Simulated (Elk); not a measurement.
# CuPt: a single-point run

Aim: a sound single-point run of CuPt.

Computed with Elk 11.2.3 (patched build) (DFT, LDA (Perdew-Wang), all-electron APW+lo, Dirac cores, scalar-relativistic bands; ground state, unless a step's input says otherwise).

### 1 The system as given

Symmetry: R-3m, No. 166, trigonal system. The conventional cell has a = 2.725 Å, b = 2.725 Å, c = 12.733 Å, α = 90.00°, β = 90.00°, γ = 120.00°. Cu (site symmetry -3m) has 6 Pt at 2.64 Å and 6 Cu at 2.72 Å as nearest neighbours. Pt (site symmetry -3m) has 6 Cu at 2.64 Å and 6 Pt at 2.72 Å as nearest neighbours.

Structure file:

```
CELL_PARAMETERS angstrom
1.36230 0.78652 4.24445
-1.36230 0.78652 4.24445
0.00000 -1.57305 4.24445
ATOMIC_POSITIONS crystal
Cu 0.00000 0.00000 0.00000
Pt 0.50000 0.50000 0.50000
```

### 2 Running it

File elk.in:

```
tasks
  0
xctype
  3

rgkmax
  7.5

gmaxvr
  14.0

lmaxapw
  9

lmaxo
  7

lmaxi
  2

nrmtscf
  1.5

lradstp
  4

nempty
  5

epspot
  1e-06

epsengy
  0.0001

maxscl
  60

swidth
  0.002

sppath
  './'

avec
  2.57436817480 1.48631215871 8.02085747940
  -2.57436817480 1.48631215871 8.02085747940
  0.00000000000 -2.97262431743 8.02085747940

atoms
  2
  'Cu.in'
  1
  0.000000000000 0.000000000000 0.000000000000   0.000 0.000 0.000
  'Pt.in'
  1
  0.500000000000 0.500000000000 0.500000000000   0.000 0.000 0.000

ngridk
  12 12 12
```

On the command line:

```bash
> OMP_NUM_THREADS=1 elk
```

The log of the run:

```text
┌─────────────────────────────────┐
│ Elk code version 11.2.3 started │
└─────────────────────────────────┘

Error(readinput): error reading tasks
(blank line required after tasks block)
```

Run time: 0.01 s. Hardware: 1 thread of Arm Neoverse V2, shared host; peak memory 0.05 GiB.

### 3 Diagnosis

The program refused the input before any cycle. Its message: «Error(readinput): error reading tasks (blank line required after tasks block) »

A count, blank line or separator is wrong, and the parser loses its place.

As a rule, mend the layout.

### 4 Second try

Edit elk.in of step 2 so:

```diff
@@ -2,2 +2,3 @@
   0
+
 xctype
@@ -36,3 +37,3 @@
 maxscl
-  60
+  150
```

On the command line:

```bash
> OMP_NUM_THREADS=1 elk
```

The main lines of its log:

```text
┌─────────────────────────┐
│ Elk code version 11.2.3 │
└─────────────────────────┘

All units are atomic (Hartree, Bohr, etc.)

┌─────────────────────────────────────────────────┐
│ Ground-state run starting from atomic densities │
└─────────────────────────────────────────────────┘

Lattice vectors :
   2.574368175       1.486312159       8.020857479
  -2.574368175       1.486312159       8.020857479
   0.000000000      -2.972624317       8.020857479

Reciprocal lattice vectors :
   1.220335414      0.7045609800      0.2611186033
  -1.220335414      0.7045609800      0.2611186033
 -0.2504850049E-16  -1.409121960      0.2611186033

Unit cell volume      :    184.1419502
Brillouin zone volume :    1.347059772

Muffin-tin inner radius fraction :   0.1000000000E-01

Nuclei treated as point charges

Species : 1 (Cu)
 parameters loaded from : Cu.in
 name : copper
 nuclear charge    :   -29.00000000
 electronic charge :    29.00000000
 atomic mass :    115837.2717
[... 156 lines left out ...]
 electron entropic           :    -0.30432724063281E-03
 total energy                :     -20088.917269406

Density of states at Fermi energy :    23.69370394
 (states/Hartree/unit cell)

Estimated indirect band gap :   0.1104257726E-03
 from k-point 173 to k-point 160
Estimated direct band gap   :   0.5534777035E-02
 at k-point 49

Charges :
 core                        :    60.00000000
 valence                     :    47.00000000
 interstitial                :    3.524410143
 muffin-tins (core leakage)
  species : 1 (Cu)
   atom 1                    :    27.40549057     (  0.1286414725E-02)
  species : 2 (Pt)
   atom 1                    :    76.07009929     (  0.1459937188E-02)
 total in muffin-tins        :    103.4755899
 total calculated charge     :    106.9967019
 total charge                :    107.0000000
 error                       :   0.3298145714E-02

┌──────────────────────────────┐
│ Self-consistent loop stopped │
└──────────────────────────────┘

Warning : core states of species 1 leak from the muffin-tin :   0.1286414725E-02

Warning : core states of species 2 leak from the muffin-tin :   0.1459937188E-02

Wrote STATE.OUT
```

Wall time 60 s (1 thread of Arm Neoverse V2, shared host); peak memory 0.09 GiB.

### 5 Outcome

| quantity | value |
| --- | --- |
| first try | refused |
| cause | broken input format |
| second try | converged, 18 SCF cycles |
| total energy | -546647.2821 eV |

In words: With the input mended the run converges in 18 SCF cycles.
